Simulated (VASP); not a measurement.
# ZrSiO4 (Zircon) (I4_1/amd) in VASP: further runs, part 2 of 2

VASP 6.6.1. Earlier steps stand in the parts before.

## Step 4: Relaxation of cell and atoms, PBE+D3(BJ)

Input file INCAR:

```
SYSTEM = ZrSiO4
PREC     = Accurate       ! precision mode
ENCUT    = 600            ! plane-wave cutoff, eV
EDIFF    = 1E-6           ! SCF threshold, eV
ISMEAR   = 0              ! smearing method
SIGMA    = 0.03           ! smearing width, eV
LREAL    = .FALSE.        ! projectors in reciprocal space
LASPH    = .TRUE.         ! aspherical terms in the spheres
NELM     = 80             ! most SCF steps
ALGO     = Normal         ! electronic algorithm
ISIF     = 3              ! what is computed and relaxed
LWAVE    = .FALSE.        ! write WAVECAR
LCHARG   = .FALSE.        ! write CHGCAR
GGA      = PE             ! functional
IVDW     = 12             ! dispersion correction
IBRION   = 2              ! ionic algorithm
NSW      = 90             ! ionic steps
EDIFFG   = -0.01          ! ionic threshold
KPAR     = 4
```

Input file KPOINTS:

```
regular mesh
0
G
  6 6 6
  0 0 0
```

Input file POSCAR:

```
ZrSiO4
1.0
   -3.3035000000      3.3035000000      2.9910000000
    3.3035000000     -3.3035000000      2.9910000000
    3.3035000000      3.3035000000     -2.9910000000
Zr Si O
2 2 8
Direct
    0.7500000000      0.2500000000      0.5000000000
    0.0000000000      0.0000000000      0.0000000000
    0.2500000000      0.7500000000      0.5000000000
    0.5000000000      0.5000000000      0.0000000000
    0.1364000000      0.3203000000      0.8161000000
    0.0703000000      0.7542000000      0.6839000000
    0.5042000000      0.3203000000      0.1839000000
    0.0703000000      0.3864000000      0.3161000000
    0.6136000000      0.9297000000      0.6839000000
    0.6797000000      0.8636000000      0.1839000000
    0.2458000000      0.9297000000      0.3161000000
    0.6797000000      0.4958000000      0.8161000000
```

Potentials or basis: VASP PAW PBE potentials, release 64 (Zr_sv, Si, O).

Started as:

```console
$ cat potpaw_PBE.64/Zr_sv/POTCAR potpaw_PBE.64/Si/POTCAR potpaw_PBE.64/O/POTCAR > POTCAR
$ mpirun -np 4 vasp_std > vasp.out
```

OUTCAR:

```text
SYSTEM = ZrSiO4
   PREC = Accurate
   ENCUT = 600
   EDIFF = 1E-6
   ISMEAR = 0
   LREAL = .FALSE.
   LASPH = .TRUE.
   NELM = 80
   ISIF = 3
   GGA = PE
   IVDW = 12
   IBRION = 2
   NSW = 90
   EDIFFG = -0.01
 IVDW          = 12

 ion  position               nearest neighbor table
   1  0.750  0.250  0.500-   5 2.13  10 2.13   7 2.13  12 2.13   6 2.27  11 2.27   9 2.27   8 2.27
                             3 2.99   3 2.99   2 3.63   2 3.63   2 3.63   2 3.63
   2  0.000  0.000  0.000-   8 2.13   9 2.13   6 2.13  11 2.13   7 2.27  12 2.27   5 2.27  10 2.27
                             4 2.99   4 2.99   1 3.63   1 3.63   1 3.63   1 3.63
   3  0.250  0.750  0.500-   6 1.62  11 1.62   9 1.62   8 1.62   1 2.99   1 2.99
   4  0.500  0.500  0.000-   7 1.62  12 1.62  10 1.62   5 1.62   2 2.99   2 2.99
   5  0.136  0.320  0.816-   4 1.62   1 2.13   2 2.27
   6  0.070  0.754  0.684-   3 1.62   2 2.13   1 2.27
   7  0.504  0.320  0.184-   4 1.62   1 2.13   2 2.27
   8  0.070  0.386  0.316-   3 1.62   2 2.13   1 2.27
   9  0.614  0.930  0.684-   3 1.62   2 2.13   1 2.27
  10  0.680  0.864  0.184-   4 1.62   1 2.13   2 2.27
  11  0.246  0.930  0.316-   3 1.62   2 2.13   1 2.27
  12  0.680  0.496  0.816-   4 1.62   1 2.13   2 2.27

  LATTYP: Found a body centered tetragonal cell.
 ALAT       =     6.6070000000
 C/A-ratio  =     0.9054033601

  Lattice vectors:

 A1 = (  -3.3035000000,   3.3035000000,   2.9910000000)
 A2 = (   3.3035000000,  -3.3035000000,   2.9910000000)
 A3 = (   3.3035000000,   3.3035000000,  -2.9910000000)

Analysis of symmetry for initial positions (statically):
=====================================================================
 Subroutine PRICEL returns:
 Original cell was already a primitive cell.

 Routine SETGRP: Setting up the symmetry group for a
 body centered tetragonal supercell.

 Subroutine GETGRP returns: Found 16 space group operations
 (whereof  8 operations were pure point group operations)
 out of a pool of 16 trial point group operations.

The static configuration has the point symmetry D_2d.
 The point group associated with its full space group is D_4h.

Analysis of symmetry for dynamics (positions and initial velocities):
=====================================================================
 Subroutine PRICEL returns:
 Original cell was already a primitive cell.
[... 137 lines left out ...]
   POTIM  = 0.5000    time-step for ionic-motion
   TEBEG  =    0.0;   TEEND  =   0.0 temperature during run
   PSTRESS=    0.0 pullay stress
   NELECT =      80.0000    total number of electrons
   NUPDOWN=      -1.0000    fix difference up-down
   EMIN   =  10.00;   EMAX   =-10.00  energy-range for DOS
   EFERMI =   0.00;   METHOD = LEGACY
   ISMEAR =     0;   SIGMA  =   0.03  broadening in eV -4-tet -1-fermi 0-gaus
   EFERMI_NEDOS =   21; number of points for ismear=-14 and -15
   IALGO  =     38    algorithm
   IMIX   =      4    mixing-type and parameters
     AMIX     =   0.40;   BMIX     =  1.00
     AMIX_MAG =   1.60;   BMIX_MAG =  1.00
  volume/ion in A,a.u.               =      10.88        73.42
  Fermi-wavevector in a.u.,A,eV,Ry     =   1.390475  2.627617 26.305782  1.933420
  Thomas-Fermi vector in A             =   2.514406
   LORBIT       =      0    0 simple, 1 ext, 2 COOP (PROOUT), +10 PAW based schemes
   GGA     = PE    functional components
   LHFCALC =     F    Hartree Fock is set to
   AEXX    =    0.0000 exact exchange contribution
   IVDW    =    12    specifies the selected vdW correction
   LEPSILON=     F    determine dielectric tensor
   LRPA    =     F    only Hartree local field effects (RPA)
 conjugate gradient relaxation of ions
 non-spin polarized calculation
 Gauss-broadening in eV      SIGMA  =   0.03
  energy-cutoff  :      600.00
  volume of cell :      130.56
 maximum number of plane-waves:      4392
 NGX is ok and might be reduce to    48
   NGX = 23   NGY = 23   NGZ = 23

--------------------------------------- Ionic step        1  -------------------------------------------

 number of electron      80.0000006 magnetization

 Free energy of the ion-electron system (eV)
  ---------------------------------------------------
  ext. energy  EPLUGINS =         0.00000000
  ---------------------------------------------------
  free energy    TOTEN  =      -105.14587433 eV

  energy without entropy =     -105.14587433  energy(sigma->0) =     -105.14587433

------------------------ aborting loop because EDIFF is reached ----------------------------------------

 Edisp (eV)   -2.63222

 E8    (eV) :    -1.0366
[... 291 lines left out ...]
--------------------------------------- Ionic step        7  -------------------------------------------

 number of electron      80.0000002 magnetization

 Free energy of the ion-electron system (eV)
  ---------------------------------------------------
  ext. energy  EPLUGINS =         0.00000000
  ---------------------------------------------------
  free energy    TOTEN  =      -105.20319712 eV

  energy without entropy =     -105.20319712  energy(sigma->0) =     -105.20319712

 E-fermi :   4.8315     XC(G=0): -10.9661

 val. band max:        4.6615463063   @ k =   0.0000   0.0000   0.0000
 cond. band min:       9.3601554734   @ k =   0.3333   0.1667   0.1667
 fundamental gap:      4.6986091671
 Fermi energy:         4.8315258315

 k-point     1 :       0.0000    0.0000    0.0000
  band No.  band energies     occupation
      1     -42.9809      2.00000
      2     -42.9540      2.00000
      3     -21.2419      2.00000
      4     -21.2419      2.00000
      5     -21.1234      2.00000
      6     -21.0791      2.00000
[... 1213 lines left out ...]
     47      11.7261      0.00000
     48      11.8080      0.00000

 [... further k-points ...]

------------------------ aborting loop because EDIFF is reached ----------------------------------------

 Edisp (eV)   -2.59863

 E8    (eV) :    -1.0232
[... 35 lines left out ...]
  FREE ENERGIE OF THE ION-ELECTRON SYSTEM (eV)
  ---------------------------------------------------
  free  energy   TOTEN  =      -107.8018227738 eV

  energy  without entropy=     -107.8018227738  energy(sigma->0) =     -107.80182277

 reached required accuracy - stopping structural energy minimisation
```

CONTCAR:

```text
ZrSiO4
   1.00000000000000
    -3.3159821953098723    3.3159821953098723    3.0051720907804893
     3.3159821953098723   -3.3159821953098723    3.0051720907804893
     3.3159821953098723    3.3159821953098723   -3.0051720907804893
  Zr              Si              O
     2     2     8
Direct
     0.7500000000000000    0.2500000000000000    0.5000000000000000
     1.0000000000000000    0.0000000000000000    0.0000000000000000
     0.2500000000000000    0.7500000000000000    0.5000000000000000
     0.5000000000000000    0.5000000000000000    0.0000000000000000
     0.1354125358023798    0.3200363782218377    0.8153761575805423
     0.0700363782218377    0.7546602206412885    0.6846238424194577
     0.5046602206412885    0.3200363782218377    0.1846238424194579
     0.0700363782218377    0.3854125358023798    0.3153761575805421
     0.6145874641976201    0.9299636217781624    0.6846238424194577
     0.6799636217781624    0.8645874641976201    0.1846238424194579
     0.2453397793587116    0.9299636217781624    0.3153761575805421
     0.6799636217781624    0.4953397793587115    0.8153761575805423

  0.00000000E+00  0.00000000E+00  0.00000000E+00
  0.00000000E+00  0.00000000E+00  0.00000000E+00
  0.00000000E+00  0.00000000E+00  0.00000000E+00
  0.00000000E+00  0.00000000E+00  0.00000000E+00
  0.00000000E+00  0.00000000E+00  0.00000000E+00
  0.00000000E+00  0.00000000E+00  0.00000000E+00
  0.00000000E+00  0.00000000E+00  0.00000000E+00
  0.00000000E+00  0.00000000E+00  0.00000000E+00
  0.00000000E+00  0.00000000E+00  0.00000000E+00
  0.00000000E+00  0.00000000E+00  0.00000000E+00
  0.00000000E+00  0.00000000E+00  0.00000000E+00
  0.00000000E+00  0.00000000E+00  0.00000000E+00
```

Run time: 4.5 min. Hardware: 4 MPI ranks of Intel Xeon Platinum 8488C (Sapphire Rapids), shared host; peak memory 0.48 GiB.

Results:

| Quantity | Value |
| --- | --- |
| Free energy | -107.8018 eV |
| Relaxed volume | 11.01 Å³/atom |
| Relaxed cell | a = 5.570 Å, b = 5.570 Å, c = 5.570 Å, α = 106.92°, β = 106.92°, γ = 114.69° |
| Space group after relaxing (to 0.05 Å) | I4_1/amd (No. 141) |
| Energy gained by relaxing | 2.0 meV/atom |
| Ionic steps | 7 |
| Pressure after relaxing | 0.0 GPa |
| Largest force after relaxing | 0.006 eV/Å |
| Band gap on the k mesh | 4.70 eV, indirect (least direct gap 4.93 eV) |
| Dispersion energy per atom | -0.217 eV |

Forces in eV/Å, atoms in the order of the input:
```
Zr   0.000  0.000  0.000
Zr   0.000  0.000  0.000
Si   0.000  0.000  0.000
Si   0.000  0.000  0.000
O    0.000 -0.001  0.006
O    0.001  0.000  0.006
O    0.000  0.001  0.006
O   -0.001  0.000  0.006
O    0.000  0.001 -0.006
O    0.001  0.000 -0.006
O    0.000 -0.001 -0.006
O   -0.001  0.000 -0.006
```

The path:
| step | energy change (eV) | largest force (eV/Å) | pressure (GPa) | volume (Å³) |
| --- | --- | --- | --- | --- |
| 1 | 0.0000 | 0.3671 | 3.32 | 130.56 |
| 2 | 0.0667 | 0.7985 | -5.46 | 134.87 |
| 3 | -0.0233 | 0.0565 | 0.22 | 131.98 |
| 4 | -0.0233 | 0.0492 | 0.28 | 131.95 |
| 5 | -0.0236 | 0.0347 | -0.14 | 132.27 |
| 6 | -0.0237 | 0.0119 | 0.01 | 132.16 |
| 7 | -0.0237 | 0.0063 | -0.04 | 132.18 |

Final structure:
```xyz
12
Lattice="-3.3160 3.3160 3.0052 3.3160 -3.3160 3.0052 3.3160 3.3160 -3.0052" Properties=species:S:1:pos:R:3 pbc="T T T"
Zr    0.0000    3.3160    1.5026
Zr   -3.3160    3.3160    3.0052
Si    3.3160    0.0000    1.5026
Si    0.0000    0.0000    3.0052
O     3.3160    2.0916   -1.0816
O     4.5404    0.0000    0.4209
O     0.0000    1.2244    1.9235
O     2.0916    0.0000    0.4209
O     3.3160    1.2244    2.5842
O     1.2244    0.0000    4.0868
O     3.3160   -1.2244    2.5842
O     2.0916    3.3160    1.0816
```

A k mesh can miss the band edges. Zero-point motion and thermal expansion aren't in these numbers.

## Step 5: Relaxation of cell and atoms, PBE+D3(BJ)

This run uses another cell than the first one, of 11.01 Å³/atom, 1.012 times its volume.

Edit INCAR of step 4 so:

```diff
@@ -3,3 +3,3 @@
 ENCUT    = 600            ! plane-wave cutoff, eV
-EDIFF    = 1E-6           ! SCF threshold, eV
+EDIFF    = 1E-7           ! SCF threshold, eV
 ISMEAR   = 0              ! smearing method
@@ -17,3 +17,3 @@
 NSW      = 90             ! ionic steps
-EDIFFG   = -0.01          ! ionic threshold
+EDIFFG   = -0.005         ! ionic threshold
 KPAR     = 4
```

KPOINTS is that of step 4.

Input file POSCAR:

```
ZrSiO4                                  
1.0
   -3.3159821953      3.3159821953      3.0051720908
    3.3159821953     -3.3159821953      3.0051720908
    3.3159821953      3.3159821953     -3.0051720908
  Zr              Si              O             
     2     2     8
Direct
     0.7500000000000000    0.2500000000000000    0.5000000000000000
     1.0000000000000000    0.0000000000000000    0.0000000000000000
     0.2500000000000000    0.7500000000000000    0.5000000000000000
     0.5000000000000000    0.5000000000000000    0.0000000000000000
     0.1354125358023798    0.3200363782218377    0.8153761575805423
     0.0700363782218377    0.7546602206412885    0.6846238424194577
     0.5046602206412885    0.3200363782218377    0.1846238424194579
     0.0700363782218377    0.3854125358023798    0.3153761575805421
     0.6145874641976201    0.9299636217781624    0.6846238424194577
     0.6799636217781624    0.8645874641976201    0.1846238424194579
     0.2453397793587116    0.9299636217781624    0.3153761575805421
     0.6799636217781624    0.4953397793587115    0.8153761575805423
```

Potentials or basis: VASP PAW PBE potentials, release 64 (Zr_sv, Si, O).

Started as:

```console
$ cat potpaw_PBE.64/Zr_sv/POTCAR potpaw_PBE.64/Si/POTCAR potpaw_PBE.64/O/POTCAR > POTCAR
$ mpirun -np 4 vasp_std > vasp.out
```

OUTCAR:

```text
SYSTEM = ZrSiO4
   PREC = Accurate
   ENCUT = 600
   EDIFF = 1E-7
   ISMEAR = 0
   LREAL = .FALSE.
   LASPH = .TRUE.
   NELM = 80
   ISIF = 3
   GGA = PE
   IVDW = 12
   IBRION = 2
   NSW = 90
   EDIFFG = -0.005
 IVDW          = 12

 ion  position               nearest neighbor table
   1  0.750  0.250  0.500-   5 2.13  10 2.13   7 2.13  12 2.13   9 2.28   6 2.28   8 2.28  11 2.28
                             3 3.01   3 3.01   2 3.64   2 3.64   2 3.64   2 3.64
   2  0.000  0.000  0.000-   8 2.13   9 2.13   6 2.13  11 2.13   7 2.28  10 2.28   5 2.28  12 2.28
                             4 3.01   4 3.01   1 3.64   1 3.64   1 3.64   1 3.64
   3  0.250  0.750  0.500-   6 1.63   8 1.63   9 1.63  11 1.63   1 3.01   1 3.01
   4  0.500  0.500  0.000-   5 1.63   7 1.63  10 1.63  12 1.63   2 3.01   2 3.01
   5  0.135  0.320  0.815-   4 1.63   1 2.13   2 2.28
   6  0.070  0.755  0.685-   3 1.63   2 2.13   1 2.28
   7  0.505  0.320  0.185-   4 1.63   1 2.13   2 2.28
   8  0.070  0.385  0.315-   3 1.63   2 2.13   1 2.28
   9  0.615  0.930  0.685-   3 1.63   2 2.13   1 2.28
  10  0.680  0.865  0.185-   4 1.63   1 2.13   2 2.28
  11  0.245  0.930  0.315-   3 1.63   2 2.13   1 2.28
  12  0.680  0.495  0.815-   4 1.63   1 2.13   2 2.28

  LATTYP: Found a body centered tetragonal cell.
 ALAT       =     6.6319643906
 C/A-ratio  =     0.9062690671

  Lattice vectors:

 A1 = (  -3.3159821953,   3.3159821953,   3.0051720908)
 A2 = (   3.3159821953,  -3.3159821953,   3.0051720908)
 A3 = (   3.3159821953,   3.3159821953,  -3.0051720908)

Analysis of symmetry for initial positions (statically):
=====================================================================
 Subroutine PRICEL returns:
[... 186 lines left out ...]

 number of electron      80.0000002 magnetization

 Free energy of the ion-electron system (eV)
  ---------------------------------------------------
  ext. energy  EPLUGINS =         0.00000000
  ---------------------------------------------------
  free energy    TOTEN  =      -105.20823094 eV

  energy without entropy =     -105.20823094  energy(sigma->0) =     -105.20823094

------------------------ aborting loop because EDIFF is reached ----------------------------------------

 Edisp (eV)   -2.59863

 E8    (eV) :    -1.0232
[... 141 lines left out ...]
--------------------------------------- Ionic step        4  -------------------------------------------

 number of electron      80.0000002 magnetization

 Free energy of the ion-electron system (eV)
  ---------------------------------------------------
  ext. energy  EPLUGINS =         0.00000000
  ---------------------------------------------------
  free energy    TOTEN  =      -105.20709942 eV

  energy without entropy =     -105.20709942  energy(sigma->0) =     -105.20709942

 E-fermi :   4.8367     XC(G=0): -10.9683

 val. band max:        4.6658630568   @ k =   0.0000   0.0000   0.0000
 cond. band min:       9.3663000753   @ k =   0.3333   0.1667   0.1667
 fundamental gap:      4.7004370186
 Fermi energy:         4.8366895947

 k-point     1 :       0.0000    0.0000    0.0000
  band No.  band energies     occupation
      1     -42.9754      2.00000
      2     -42.9485      2.00000
      3     -21.2374      2.00000
      4     -21.2374      2.00000
      5     -21.1185      2.00000
      6     -21.0739      2.00000
[... 1213 lines left out ...]
     47      11.7318      0.00000
     48      11.8225      0.00000

 [... further k-points ...]

------------------------ aborting loop because EDIFF is reached ----------------------------------------

 Edisp (eV)   -2.59978

 E8    (eV) :    -1.0236
[... 35 lines left out ...]
  FREE ENERGIE OF THE ION-ELECTRON SYSTEM (eV)
  ---------------------------------------------------
  free  energy   TOTEN  =      -107.8068793714 eV

  energy  without entropy=     -107.8068793714  energy(sigma->0) =     -107.80687937

 reached required accuracy - stopping structural energy minimisation
```

CONTCAR:

```text
ZrSiO4
   1.00000000000000
    -3.3154019800930503    3.3154019800930503    3.0049835356753460
     3.3154019800930503   -3.3154019800930503    3.0049835356753460
     3.3154019800930503    3.3154019800930503   -3.0049835356753460
  Zr              Si              O
     2     2     8
Direct
     0.7500000000000000    0.2500000000000000    0.5000000000000000
     1.0000000000000000    0.0000000000000000    0.0000000000000000
     0.2500000000000000    0.7500000000000000    0.5000000000000000
     0.5000000000000000    0.5000000000000000    0.0000000000000000
     0.1354320901852721    0.3201032306204502    0.8153288595648219
     0.0701032306204502    0.7547743710556282    0.6846711404351781
     0.5047743710556282    0.3201032306204502    0.1846711404351780
     0.0701032306204502    0.3854320901852721    0.3153288595648220
     0.6145679098147279    0.9298967693795499    0.6846711404351781
     0.6798967693795499    0.8645679098147279    0.1846711404351780
     0.2452256289443718    0.9298967693795499    0.3153288595648220
     0.6798967693795499    0.4952256289443718    0.8153288595648219

  0.00000000E+00  0.00000000E+00  0.00000000E+00
  0.00000000E+00  0.00000000E+00  0.00000000E+00
  0.00000000E+00  0.00000000E+00  0.00000000E+00
  0.00000000E+00  0.00000000E+00  0.00000000E+00
  0.00000000E+00  0.00000000E+00  0.00000000E+00
  0.00000000E+00  0.00000000E+00  0.00000000E+00
  0.00000000E+00  0.00000000E+00  0.00000000E+00
  0.00000000E+00  0.00000000E+00  0.00000000E+00
  0.00000000E+00  0.00000000E+00  0.00000000E+00
  0.00000000E+00  0.00000000E+00  0.00000000E+00
  0.00000000E+00  0.00000000E+00  0.00000000E+00
  0.00000000E+00  0.00000000E+00  0.00000000E+00
```

It took 2.8 min on 4 MPI ranks of Intel Xeon Platinum 8488C (Sapphire Rapids), shared host; peak memory 0.48 GiB.

Results:

| Item | Value |
| --- | --- |
| Free energy | -107.8069 eV |
| Relaxed volume | 11.01 Å³/atom |
| Relaxed cell | a = 5.569 Å, b = 5.569 Å, c = 5.569 Å, α = 106.93°, β = 106.93°, γ = 114.69° |
| Space group after relaxing (to 0.05 Å) | I4_1/amd (No. 141) |
| Energy gained by relaxing | 0.0 meV/atom |
| Ionic steps | 4 |
| Pressure after relaxing | 0.0 GPa |
| Band gap on the k mesh | 4.70 eV, indirect (least direct gap 4.93 eV) |
| Dispersion energy per atom | -0.217 eV |

Final structure:
```
CELL_PARAMETERS angstrom
-3.31540 3.31540 3.00498
3.31540 -3.31540 3.00498
3.31540 3.31540 -3.00498
ATOMIC_POSITIONS crystal
Zr 0.75000 0.25000 0.50000
Zr 0.00000 0.00000 0.00000
Si 0.25000 0.75000 0.50000
Si 0.50000 0.50000 0.00000
O 0.13543 0.32010 0.81533
O 0.07010 0.75477 0.68467
O 0.50477 0.32010 0.18467
O 0.07010 0.38543 0.31533
O 0.61457 0.92990 0.68467
O 0.67990 0.86457 0.18467
O 0.24523 0.92990 0.31533
O 0.67990 0.49523 0.81533
```
